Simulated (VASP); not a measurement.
A run of VASP 6.6.1 is set up as follows.

INCAR

```
PREC     = Accurate       # precision mode
ENCUT    = 600            # plane-wave cutoff, eV
EDIFF    = 1E-6           # SCF threshold, eV
ISMEAR   = 1              # smearing method
SIGMA    = 0.1            # smearing width, eV
LREAL    = False          # projectors in reciprocal space
LASPH    = True           # aspherical terms in the spheres
NELM     = 80             # most SCF steps
ALGO     = Normal         # electronic algorithm
ISIF     = 3              # what is computed and relaxed
LWAVE    = False          # write WAVECAR
LCHARG   = False          # write CHGCAR
GGA      = PS             # functional
IBRION   = 2              # ionic algorithm
NSW      = 90             # ionic steps
EDIFFG   = -0.01          # ionic threshold
KPAR     = 4
```

Contents of KPOINTS:

```
Automatic mesh
0
Gamma
  6 6 6
```

POSCAR

```
NbTe4
1.0
    6.4990000000      0.0000000000      0.0000000000
    0.0000000000      6.4990000000      0.0000000000
    0.0000000000      0.0000000000      6.8370000000
Nb Te
2 8
Direct
    0.0000000000      0.0000000000      0.2500000000
    0.0000000000      0.0000000000      0.7500000000
    0.1425000000      0.3316000000      0.0000000000
    0.6684000000      0.1425000000      0.0000000000
    0.8575000000      0.6684000000      0.0000000000
    0.3316000000      0.8575000000      0.0000000000
    0.8575000000      0.3316000000      0.5000000000
    0.3316000000      0.1425000000      0.5000000000
    0.1425000000      0.6684000000      0.5000000000
    0.6684000000      0.8575000000      0.5000000000
```

Potentials or basis: VASP PAW PBE potentials, release 64 (Nb_sv, Te).

Run with:

```console
$ cat potpaw_PBE.64/Nb_sv/POTCAR potpaw_PBE.64/Te/POTCAR > POTCAR
$ mpirun -np 4 vasp_std > vasp.out
```

**Question.** What does it give for the space group after relaxing (to 0.05 Å)?

**Answer.** P4/mcc (No. 124).

**Question.** Estimate the relaxed volume.

**Answer.** 28.58 Å³/atom.

**Question.** What does it give for the band gap on the k mesh?

**Answer.** None (metal or under the smearing width).

**Question.** Predict the relaxed cell.

**Answer.** a = 6.493 Å, b = 6.493 Å, c = 6.780 Å, α = 90.00°, β = 90.00°, γ = 90.00°.

Final structure:
```
Nb Te
1.0
     6.49263    0.00000    0.00000
     0.00000    6.49263    0.00000
     0.00000    0.00000    6.78026
Nb Te
2 8
Direct
  0.00000 0.00000 0.25000
  0.00000 0.00000 0.75000
  0.14516 0.32526 0.00000
  0.67474 0.14516 0.00000
  0.85484 0.67474 0.00000
  0.32526 0.85484 0.00000
  0.85484 0.32526 0.50000
  0.32526 0.14516 0.50000
  0.14516 0.67474 0.50000
  0.67474 0.85484 0.50000
```

Caveat: the PAW data sets were made with another functional, which shifts forces and pressure a little. The run has no spin-orbit coupling, so splittings on Te are missing.

Time and hardware: the PBEsol cell relaxation behind this (10 atoms in its input) needed 17 min (wall time) on 4 MPI ranks of Intel Xeon Platinum 8488C (Sapphire Rapids). The host was shared, so the time is rough.
